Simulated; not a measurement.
## What DFT gives for LaCuSeO

```
Cu La Se O
1.0
     4.07592    0.00000    0.00000
     0.00000    4.07592    0.00000
     0.00000    0.00000    8.81654
Cu La Se O
2 2 2 2
Direct
  0.25000 0.75000 0.50000
  0.75000 0.25000 0.50000
  0.25000 0.25000 0.13980
  0.75000 0.75000 0.86020
  0.25000 0.25000 0.66980
  0.75000 0.75000 0.33020
  0.25000 0.75000 0.00000
  0.75000 0.25000 0.00000
```

Single point with PBE, no spin polarisation. Cutoff 420 eV, PAW datasets, 6×6×3 Γ-centred k mesh, fermi-dirac filling (width 0.1 eV).

Charges: Bader charges in e: La +1.96, Cu +0.29, Se -0.95, O -1.30. In the mean La gives up most and O takes most.
Formation energy: -2.00 eV an atom against the elements' usual phases (free molecules for gases, crystals otherwise, with no correction for O₂ or N₂), so it is bound against them; other compounds may still compete. Relaxing would lower it.
Contacts: La–O at 2.38 Å: least valence density 0.45 e/Å³ and ELF 0.22 there. Cu–Se at 2.53 Å: least valence density 0.35 e/Å³ and ELF 0.22 there. Cu–Cu at 2.88 Å: least valence density 0.16 e/Å³ and ELF 0.17 there. These are pseudo-fields; inside the PAW spheres they differ from the all-electron ones.
Electronic structure: The gap is 1.52 eV, direct at the points sampled.

Origin: a database entry at a rescaled volume. Caveats: f levels without a U or exact exchange are poorly placed.

The run behind this (8 atoms in its input) needed 75 s of wall time on one thread (processor not recorded). The program was a development build.
